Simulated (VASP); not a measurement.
Crystal: GaP.

```
Ga P
1.0
     3.84172    0.00000    0.00000
    -1.92086    3.32703    0.00000
     0.00000    0.00000    6.33293
Ga P
2 2
Direct
  0.33333 0.66667 0.00005
  0.66667 0.33333 0.50005
  0.33333 0.66667 0.37395
  0.66667 0.33333 0.87395
```

Measurements of this composition are mostly on another form, of space group No. 216.

| Quantity | Value |
| --- | --- |
| Program | VASP 6.6.1 |
| Task | relaxation of cell and atoms |
| Functional | vdW-DF2 |
| Potentials or basis | VASP PAW PBE potentials, release 64 (Ga_d, P) |
| Cutoff | 600 eV |
| k mesh | 8 × 8 × 4 |
| Occupations | fermi-dirac, width 0.05 eV |
| Spin | no spin polarisation |

At the start: pressure 7.7 GPa; volume 20.24 Å³/atom.

Q: How do energy, volume and symmetry change on relaxing?

A: Over 8 steps the energy falls by 45.1 meV/atom and the volume is 22.28 Å³/atom (+10.1 %); space group P6_3mc (No. 186, to 0.05 Å).

Step by step:
```csv
step,energy change (eV),largest force (eV/Å),pressure (GPa),volume (Å³)
1,0.0000,0.0290,7.66,80.94
2,-0.1546,0.0256,-2.16,92.81
3,-0.1804,0.0114,-0.03,89.21
4,-0.1803,0.0105,0.16,89.04
5,-0.1803,0.0001,0.11,89.04
6,-0.1803,0.0010,0.14,89.04
7,-0.1803,0.0006,0.08,89.09
8,-0.1804,0.0013,0.04,89.14
```

Final structure:
```xyz
4
Lattice="3.9647 0.0000 0.0000 -1.9823 3.4335 0.0000 0.0000 0.0000 6.5482" Properties=species:S:1:pos:R:3 pbc="T T T"
Ga    0.0000    2.2890    0.0009
Ga    1.9823    1.1445    3.2750
P     0.0000    2.2890    2.4481
P     1.9823    1.1445    5.7223
```

Caveat: the PAW data sets were made with another functional, which shifts forces and pressure a little.

Time and hardware: the vdW-DF2 cell relaxation behind this (4 atoms in its input) took 6 min of wall time on one MPI rank of AMD EPYC 9R45 (Zen 5). The command was `mpirun -np 1 vasp_std > vasp.out`. The host was shared with other jobs.
